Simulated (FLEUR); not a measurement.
# CuO (P-1) in FLEUR: a series of runs

Runs on CuO. Level: PBEsol+U. Tasks: single point.

All numbers are computed with FLEUR MaX-R8.1 (later development tree); they aren't measurements. Logs are shortened: lines on timing, memory, paths and dates and some standing lists are left out, and cuts for length are marked.

**1. The crystal as given**

The typed cell holds 4 atoms: a = 2.880 Å, b = 2.880 Å, c = 5.176 Å, α = 89.81°, β = 89.81°, γ = 89.22°.

The cell comes from a database or a generator and needn't be the stable form of this composition.

**2. Single point, PBEsol+U**

inp.xml reads:

```xml
<?xml version="1.0" encoding="UTF-8" standalone="no"?>
<fleurInput fleurInputVersion="0.39">
   <comment>
      CuO                                                                                                 
   </comment>
   <calculationSetup>
      <cutoffs Kmax="5.16" Gmax="16.0" GmaxXC="16.0" numbands="0"/>
      <scfLoop itmax="100" minDistance="0.0002" maxIterBroyd="50" imix="Anderson" alpha="0.05" precondParam="0.0" spinf="2.0" sdNocoIR="T"/>
      <coreElectrons ctail="T" frcor="F" kcrel="0" coretail_lmax="0"/>
      <xcFunctional name="PBEs" relativisticCorrections="F"/>
      <magnetism jspins="1"/>
      <soc l_soc="F" theta="0.0" phi="0.0" spav="F"/>
      <expertModes spex="0" secvar="F"/>
      <geometryOptimization l_f="F" forcealpha="1.0" forcemix="BFGS" epsdisp="0.00001" epsforce="0.00001"/>
      <ldaU l_linMix="F" mixParam="0.05" spinf="1.0"/>
   </calculationSetup>
   <cell>
      <bzIntegration valenceElectrons="50.0" mode="hist" fermiSmearingEnergy="0.00183747">
         <kPointListSelection listName="default-1"/>
         <!-- k-points included here -->
         <xi:include xmlns:xi="http://www.w3.org/2001/XInclude" href="kpts.xml"> </xi:include>
      </bzIntegration>
      <!-- symmetry operations included here -->
      <xi:include xmlns:xi="http://www.w3.org/2001/XInclude" href="sym.xml"> </xi:include>
      <bulkLattice scale="1.0">
         <bravaisMatrix>
            <row-1>    5.4414681972927115     0.0000000000000000     0.0000000000000000</row-1>
            <row-2>    0.0738368115527736     5.4410496526248124     0.0000000000000000</row-2>
            <row-3>    0.0330614885510789     0.0325881395578954     9.7818634148972290</row-3>
         </bravaisMatrix>
      </bulkLattice>
   </cell>
   <atomSpecies>
      <species name="Copper (Cu)" element="Cu" atomicNumber="29">
         <mtSphere radius="1.9" gridPoints="635" logIncrement="0.019"/>
         <atomicCutoffs lmax="8" lnonsphr="8"/>
         <electronConfig flipSpins="F">
            <coreConfig>(1s1/2) (2s1/2) (2p1/2) (2p3/2)</coreConfig>
            <valenceConfig>(3s1/2) (3p1/2) (3p3/2) (4s1/2) (3d3/2) (3d5/2)</valenceConfig>
            <stateOccupation state="(4s1/2)" spinUp="0.500000" spinDown="0.500000"/>
         </electronConfig>
         <energyParameters s="4" p="4" d="3" f="4"/>
         <ldaU l="2" U="0.0" J="0.0" l_amf="F"/>
         <lo type="SCLO" l="0" n="3" eDeriv="0"/>
         <lo type="SCLO" l="1" n="3" eDeriv="0"/>
         <lo type="SCLO" l="1" n="3" eDeriv="1"/>
         <lo type="SCLO" l="3" n="4" eDeriv="2"/>
      </species>
      <species name="Oxygen (O)" element="O" atomicNumber="8">
         <mtSphere radius="1.45" gridPoints="487" logIncrement="0.022"/>
         <atomicCutoffs lmax="8" lnonsphr="8"/>
         <electronConfig flipSpins="F">
            <coreConfig>(1s1/2)</coreConfig>
            <valenceConfig>(2s1/2) (2p1/2) (2p3/2)</valenceConfig>
            <stateOccupation state="(2p1/2)" spinUp="0.666667" spinDown="0.666667"/>
            <stateOccupation state="(2p3/2)" spinUp="1.333333" spinDown="1.333333"/>
         </electronConfig>
         <energyParameters s="2" p="2" d="3" f="4"/>
         <lo type="SCLO" l="0" n="2" eDeriv="2"/>
         <lo type="SCLO" l="1" n="2" eDeriv="2"/>
         <lo type="SCLO" l="2" n="3" eDeriv="2"/>
      </species>
   </atomSpecies>
   <atomGroups>
      <atomGroup species="Copper (Cu)">
         <relPos label="                   1">.0000000000 1.000/2.000 .0000000000</relPos>
         <force calculate="T" relaxXYZ="TTT"/>
      </atomGroup>
      <atomGroup species="Copper (Cu)">
         <relPos label="                   2">1.000/2.000 .0000000000 1.000/2.000</relPos>
         <force calculate="T" relaxXYZ="TTT"/>
      </atomGroup>
      <atomGroup species="Oxygen (O)">
         <relPos label="                   3">-.0015760300 .0016717800 -.2501129000</relPos>
         <relPos label="                   4">.0015760300 -.0016717800 .2501129000</relPos>
         <force calculate="T" relaxXYZ="TTT"/>
      </atomGroup>
   </atomGroups>
   <output dos="F" band="F" slice="F">
      <checks vchk="F" cdinf="F"/>
      <bandDOS minEnergy="-.5*Htr" maxEnergy="0.5*Htr" sigma="0.015" storeEVData="T"/>
      <vacuumDOS vacdos="F" integ="F" star="F" nstars="0" locx1="0.0" locy1="0.0" locx2="0.0" locy2="0.0" nstm="0" tworkf="0.0"/>
      <unfoldingBand unfoldBand="F" supercellX="1" supercellY="1" supercellZ="1"/>
      <plotting iplot="0" polar="F">
         <plot TwoD="T" vec1="  1.0  0.0  0.0" vec2="  0.0  1.0  0.0" vec3="  0.0  0.0  1.0" zero="  0.0  0.0  0.0" file="plot"/>
      </plotting>
      <chargeDensitySlicing numkpt="0" minEigenval="0.0" maxEigenval="0.0" nnne="0" pallst="F"/>
      <specialOutput eonly="F"/>
      <moessbauerParams electricFieldGradient="T" isomerShift="T" coreHyperfine="T" valenceHyperfine="T"/>
      <magneticCircularDichroism mcd="F" energyLo="-10.0" energyUp="0.0"/>
   </output>
  <!-- We include the file relax.xml here to enable relaxations (see documentation) -->
  <xi:include xmlns:xi="http://www.w3.org/2001/XInclude" href="relax.xml"> <xi:fallback/> </xi:include>
</fleurInput>
```

crystal.txt reads:

```
CuO
&input cartesian=F /
2.8795009639  0.0000000000  0.0000000000
0.0390727580  2.8792794796  0.0000000000
0.0174953863  0.0172449008  5.1763391994
1.8897261246
1.0 1.0 1.0

4
29 0.0000000000  0.5000000000  0.0000000000
29 0.5000000000  0.0000000000  0.5000000000
8 0.9984239700  0.0016717800  0.7498871000
8 0.0015760300  0.9983282200  0.2501129000

&kpt div1=7 div2=7 div3=4 gamma=T /
```

Potentials or basis: all-electron, FLAPW.

Launch:

```sh
$ inpgen -f crystal.txt -profile fastHighL
$ # inp.xml edited to the form shown
$ fleur_MPI
```

The log of the run:

```text
Welcome to FLEUR        (www.flapw.de)
      MaX-Release 8.1          (www.max-centre.eu)

 ========== k-point set info ==========
 Selected k-point list: default-1
 k-point list type: mesh
 7 x 7 x 4
 Number of k points: 99

 ------------Calculation Setup---------------------------
 Number of MPI-tasks      :            1
 Number of PE/node        :            1
 Number of OMP-threads    :            1
 Most efficient MPI parallelization for:
           1           3           9          11          33          99
 Additional eigenvalue parallelization possible
 Number of basis functions:          804
 Approximate size of matrices (H+S) per k-point:         0.010 GB
 --------------------------------------------------------
 no density matrix found ... skipping LDA+U
 Reset of history
 Iteration:     1   Distance:      49.07065910 me/bohr^3
 Iteration:     2   Distance:      36.86073296 me/bohr^3
 Iteration:     3   Distance:      28.46929104 me/bohr^3
 Iteration:     4   Distance:      16.16900949 me/bohr^3
 Iteration:     5   Distance:      14.49930818 me/bohr^3
 Iteration:     6   Distance:       7.48508422 me/bohr^3
 Iteration:     7   Distance:       7.02947117 me/bohr^3
 Iteration:     8   Distance:       2.61212779 me/bohr^3
 Iteration:     9   Distance:       1.92698967 me/bohr^3
 Iteration:    10   Distance:       2.05233383 me/bohr^3
 Iteration:    11   Distance:       0.21800525 me/bohr^3
 Iteration:    12   Distance:       0.13755265 me/bohr^3
 Iteration:    13   Distance:       0.03314012 me/bohr^3
 Iteration:    14   Distance:       0.03017105 me/bohr^3
 Iteration:    15   Distance:       0.01454196 me/bohr^3
 Iteration:    16   Distance:       0.00163928 me/bohr^3
 Iteration:    17   Distance:       0.00049968 me/bohr^3
 Iteration:    18   Distance:       0.00005294 me/bohr^3

 ********************************************************************
 Run finished successfully
 Stop message:
   all done
 ********************************************************************
```

Wall time 7.8 min (1 thread of Arm Neoverse V1, shared host); peak memory 0.16 GiB.

What came out:

```yaml
Free_energy: -94079.5359 eV
Band_gap_on_the_k_mesh: none (metal or under the smearing width)
Valence_electrons_inside_the_program's_atomic_spheres: Cu 17.07; O 4.62 (radii Cu 1.9, O 1.45 bohr)
```

Eigenvalues of the final occupation matrices:
| site | spin | trace | eigenvalues |
| --- | --- | --- | --- |
| atom type 1 | 1 | 8.69 | 1.46 1.74 1.82 1.82 1.85 |
| atom type 2 | 1 | 8.69 | 1.46 1.74 1.82 1.82 1.85 |

Core levels (eV from the Fermi level):
```tsv
atom	levels
1 Cu	1s1/2 -8838.9, 2s1/2 -1059.6, 2p1/2 -928.3, 2p3/2 -907.8
2 Cu	1s1/2 -8839.0, 2s1/2 -1059.6, 2p1/2 -928.3, 2p3/2 -907.8
3 O	1s1/2 -505.0
4 O	1s1/2 -505.0
```

Caveat: the run has no spin polarisation; U without spin polarisation on a metal has little footing.

**3. Single point, PBEsol+U**

Changes to inp.xml since step 2:

```diff
@@ -42,3 +42,3 @@
          <energyParameters s="4" p="4" d="3" f="4"/>
-         <ldaU l="2" U="0.0" J="0.0" l_amf="F"/>
+         <ldaU l="2" U="2" J="0.0" l_amf="F"/>
          <lo type="SCLO" l="0" n="3" eDeriv="0"/>
```

crystal.txt is that of step 2.

Potentials or basis: all-electron, FLAPW.

Launch:

```sh
$ inpgen -f crystal.txt -profile fastHighL
$ # inp.xml edited to the form shown
$ fleur_MPI
```

The log of the run:

```text
Welcome to FLEUR        (www.flapw.de)
      MaX-Release 8.1          (www.max-centre.eu)

 ========== k-point set info ==========
 Selected k-point list: default-1
 k-point list type: mesh
 7 x 7 x 4
 Number of k points: 99

 ------------Calculation Setup---------------------------
 Number of MPI-tasks      :            1
 Number of PE/node        :            1
 Number of OMP-threads    :            1
 Most efficient MPI parallelization for:
           1           3           9          11          33          99
 Additional eigenvalue parallelization possible
 Number of basis functions:          804
 Approximate size of matrices (H+S) per k-point:         0.010 GB
 --------------------------------------------------------
 no density matrix found ... skipping LDA+U
 Reset of history
 Iteration:     1   Distance:      49.07065910 me/bohr^3
 Iteration:     2   Distance:      35.34632237 me/bohr^3
 Iteration:     3   Distance:      27.97219660 me/bohr^3
 Iteration:     4   Distance:      16.25187345 me/bohr^3
 Iteration:     5   Distance:      15.01852165 me/bohr^3
 Iteration:     6   Distance:       6.61895600 me/bohr^3
 Iteration:     7   Distance:       7.02879788 me/bohr^3
 Iteration:     8   Distance:       2.30644093 me/bohr^3
 Iteration:     9   Distance:       2.33509459 me/bohr^3
 Iteration:    10   Distance:       1.89901578 me/bohr^3
 Iteration:    11   Distance:       0.23601437 me/bohr^3
 Iteration:    12   Distance:       0.16859344 me/bohr^3
 Iteration:    13   Distance:       0.02432170 me/bohr^3
 Iteration:    14   Distance:       0.01311368 me/bohr^3
 Iteration:    15   Distance:       0.01033219 me/bohr^3
 Iteration:    16   Distance:       0.00078063 me/bohr^3
 Iteration:    17   Distance:       0.00085403 me/bohr^3
 Iteration:    18   Distance:       0.00009748 me/bohr^3

 ********************************************************************
 Run finished successfully
 Stop message:
   all done
 ********************************************************************
```

Wall time 7.9 min (1 thread of Arm Neoverse V1, shared host); peak memory 0.16 GiB.

What came out:

| Quantity | Value |
| --- | --- |
| Free energy | -94077.3783 eV |
| Band gap on the k mesh | none (metal or under the smearing width) |
| Valence electrons inside the program's atomic spheres | Cu 17.10; O 4.61 (radii Cu 1.9, O 1.45 bohr) |

Levels at points of the mesh, in eV from the Fermi level:
| k point | band 21 | band 22 | band 23 | band 24 | band 25 | band 26 | band 27 | band 28 | band 29 | band 30 |
| --- | --- | --- | --- | --- | --- | --- | --- | --- | --- | --- |
| (0.00, 0.00, 0.00) | -2.77 | -2.72 | -2.69 | -2.34 | 0.66 | 0.70 | 1.44 | 6.14 | 7.36 | 13.61 |
| (0.00, 0.00, 0.50) | -2.68 | -2.68 | -1.75 | -1.75 | 0.11 | 0.12 | 3.54 | 3.55 | 11.58 | 11.58 |

Eigenvalues of the final occupation matrices:
```
       site  spin  trace               eigenvalues
atom type 1     1   8.72  1.45 1.75 1.83 1.83 1.86
atom type 2     1   8.72  1.45 1.75 1.83 1.83 1.86
```

Core levels (eV from the Fermi level):
```
atom                                                    levels
1 Cu  1s1/2 -8838.4, 2s1/2 -1059.0, 2p1/2 -927.7, 2p3/2 -907.2
2 Cu  1s1/2 -8838.4, 2s1/2 -1059.0, 2p1/2 -927.7, 2p3/2 -907.2
 3 O                                              1s1/2 -505.0
 4 O                                              1s1/2 -505.0
```

Caveat: the run has no spin polarisation; U without spin polarisation on a metal has little footing.

**4. Single point, PBEsol+U**

Changes to inp.xml since step 3:

```diff
@@ -42,3 +42,3 @@
          <energyParameters s="4" p="4" d="3" f="4"/>
-         <ldaU l="2" U="2" J="0.0" l_amf="F"/>
+         <ldaU l="2" U="3" J="0.0" l_amf="F"/>
          <lo type="SCLO" l="0" n="3" eDeriv="0"/>
```

crystal.txt is that of step 3.

Launch:

```sh
$ inpgen -f crystal.txt -profile fastHighL
$ # inp.xml edited to the form shown
$ fleur_MPI
```

Run time: 8.3 min. Hardware: 1 thread of Arm Neoverse V1, shared host; peak memory 0.17 GiB.

It converged, with:

```yaml
Free_energy: -94076.3202 eV
Band_gap_on_the_k_mesh: none (metal or under the smearing width)
Valence_electrons_inside_the_program's_atomic_spheres: Cu 17.11; O 4.61 (radii Cu 1.9, O 1.45 bohr)
```

Levels at points of the mesh, in eV from the Fermi level:
```
           k point  band 21  band 22  band 23  band 24  band 25  band 26  band 27  band 28  band 29  band 30
(0.00, 0.00, 0.00)    -2.93    -2.87    -2.68    -2.48     0.67     0.70     1.45     6.19     7.39    13.64
(0.00, 0.00, 0.50)    -2.82    -2.82    -1.83    -1.83     0.13     0.13     3.56     3.56    11.63    11.64
```

Eigenvalues of the final occupation matrices:
```csv
site,spin,trace,eigenvalues
atom type 1,1,8.74,1.45 1.76 1.83 1.83 1.86
atom type 2,1,8.74,1.45 1.76 1.83 1.83 1.86
```

Core levels (eV from the Fermi level):
```tsv
atom	levels
1 Cu	1s1/2 -8838.1, 2s1/2 -1058.7, 2p1/2 -927.4, 2p3/2 -906.9
2 Cu	1s1/2 -8838.1, 2s1/2 -1058.7, 2p1/2 -927.4, 2p3/2 -906.9
3 O	1s1/2 -504.9
4 O	1s1/2 -504.9
```

Caveat: the run has no spin polarisation; U without spin polarisation on a metal has little footing.

**5. Single point, PBEsol+U**

Changes to inp.xml since step 4:

```diff
@@ -42,3 +42,3 @@
          <energyParameters s="4" p="4" d="3" f="4"/>
-         <ldaU l="2" U="3" J="0.0" l_amf="F"/>
+         <ldaU l="2" U="4" J="0.0" l_amf="F"/>
          <lo type="SCLO" l="0" n="3" eDeriv="0"/>
```

crystal.txt is that of step 4.

Launch:

```sh
$ inpgen -f crystal.txt -profile fastHighL
$ # inp.xml edited to the form shown
$ fleur_MPI
```

Run time: 8.3 min. Hardware: 1 thread of Arm Neoverse V1, shared host; peak memory 0.17 GiB.

Results (log left out):

```yaml
Free_energy: -94075.2755 eV
Band_gap_on_the_k_mesh: none (metal or under the smearing width)
Valence_electrons_inside_the_program's_atomic_spheres: Cu 17.13; O 4.61 (radii Cu 1.9, O 1.45 bohr)
```

Levels at points of the mesh, in eV from the Fermi level:
```csv
k point,band 21,band 22,band 23,band 24,band 25,band 26,band 27,band 28,band 29,band 30
"(0.00, 0.00, 0.00)",-3.09,-3.06,-2.64,-2.63,0.67,0.71,1.46,6.24,7.43,13.68
"(0.00, 0.00, 0.50)",-2.95,-2.95,-1.91,-1.91,0.14,0.15,3.58,3.58,11.69,11.69
```

Eigenvalues of the final occupation matrices:
```
       site  spin  trace               eigenvalues
atom type 1     1   8.75  1.46 1.77 1.83 1.84 1.86
atom type 2     1   8.75  1.45 1.77 1.84 1.84 1.86
```

Core levels (eV from the Fermi level):
| atom | levels |
| --- | --- |
| 1 Cu | 1s1/2 -8837.9, 2s1/2 -1058.4, 2p1/2 -927.1, 2p3/2 -906.7 |
| 2 Cu | 1s1/2 -8837.9, 2s1/2 -1058.4, 2p1/2 -927.1, 2p3/2 -906.7 |
| 3 O | 1s1/2 -504.9 |
| 4 O | 1s1/2 -504.9 |

Caveat: the run has no spin polarisation; U without spin polarisation on a metal has little footing.

**6. The runs side by side**

```csv
U,gap on the mesh (eV)
Cu d U = 0.0 eV,none
Cu d U = 2 eV,none
Cu d U = 3 eV,none
Cu d U = 4 eV,none
```

Alike in all rows: task single point; level PBEsol+U; potentials or basis all-electron, FLAPW; no spin polarisation; cell as given; k mesh 7 × 7 × 4; smearing fermi-dirac 0.05 eV; kmax 5.16 1/bohr.

Every run on the cell as given and a fine mesh finds a metal.

Caveats: the run has no spin polarisation; U without spin polarisation on a metal has little footing.

Compare energies only between runs with the same functional and basis.
